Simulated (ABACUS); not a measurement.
LiF (Griceite):

```
CELL_PARAMETERS angstrom
0.00000 2.01400 2.01400
2.01400 0.00000 2.01400
2.01400 2.01400 0.00000
ATOMIC_POSITIONS crystal
F 0.50000 0.50000 0.50000
Li 0.00000 0.00000 0.00000
```

Program: ABACUS 3.10.1. Alike in all runs: task single point; no spin polarisation; cell as given; smearing fermi-dirac 0.05 eV.

Q: Order these runs on this cell by their pressure, lowest first.
A. level SCAN; potentials or basis SG15 ONCV 1.2 PBE, plane waves; k mesh 7 × 7 × 7; cutoff (eV) 1320
B. level RPBE; potentials or basis unnamed-code NC PBE, plane waves; k mesh 9 × 9 × 9; cutoff (eV) 1333
C. level TASK; potentials or basis SG15 ONCV 1.2 PBE, plane waves; k mesh 7 × 7 × 7; cutoff (eV) 1320

A: C (-88.8 GPa), A (-3.9 GPa), B (6.2 GPa).

Caveats: the potentials were made for another functional, which shifts forces and pressure; the pressure on the cell as given is tens of GPa (some runs).

Time and hardware: 3 timed runs behind this (inputs of 2 atoms) took 5.5 to 30 s of wall time each, on 4 MPI ranks of various AMD EPYC and Intel Xeon processors. The hosts were shared with other jobs, which can slow a run.
